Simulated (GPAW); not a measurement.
Crystal: SiO2.

```
CELL_PARAMETERS angstrom
3.97557 2.29530 2.61654
-3.97557 2.29530 2.61654
0.00000 -4.59060 2.61654
ATOMIC_POSITIONS crystal
Si 0.28433 0.50000 0.71567
Si 0.50000 0.71567 0.28433
Si 0.71567 0.28433 0.50000
O 0.33352 0.66648 0.00000
O 0.66648 0.00000 0.33352
O 0.00000 0.33352 0.66648
O 0.69051 0.50000 0.30949
O 0.50000 0.30949 0.69051
O 0.30949 0.69051 0.50000
```

The cell comes from a database or a generator and needn't be the stable form of this composition.

Base run:

```yaml
Program: GPAW 26.7.0
Functional: TB-mBJ
Potentials_or_basis: GPAW PAW data sets for LDA (gpaw-data 1.2.1)
Cutoff: 800 eV
Basis: pw
k_mesh: 4 × 4 × 4
Occupations: fermi-dirac, width 0.05 eV
Spin: no spin polarisation
```

Its results: band gap on the k mesh 9.25 eV, indirect (least direct gap 9.26 eV).

Problem. The run is repeated on the same cell with these changes: functional from TB-mBJ to r2SCAN; potentials or basis from GPAW PAW data sets for LDA (gpaw-data 1.2.1) to GPAW PAW data sets (gpaw-data 1.2.1). What comes out?

Solution. Band gap on the k mesh 6.43 eV, direct.

Caveats: a model potential gives levels but no total energy (some runs).

Wall times with 9 atoms in the input: TB-mBJ single point, 9.8 min on one thread of Arm Neoverse V2; r2SCAN band structure, 16 min on one thread of Intel Xeon Platinum 8488C (Sapphire Rapids). Each time covers all that its run computed. The hosts were shared with other jobs.
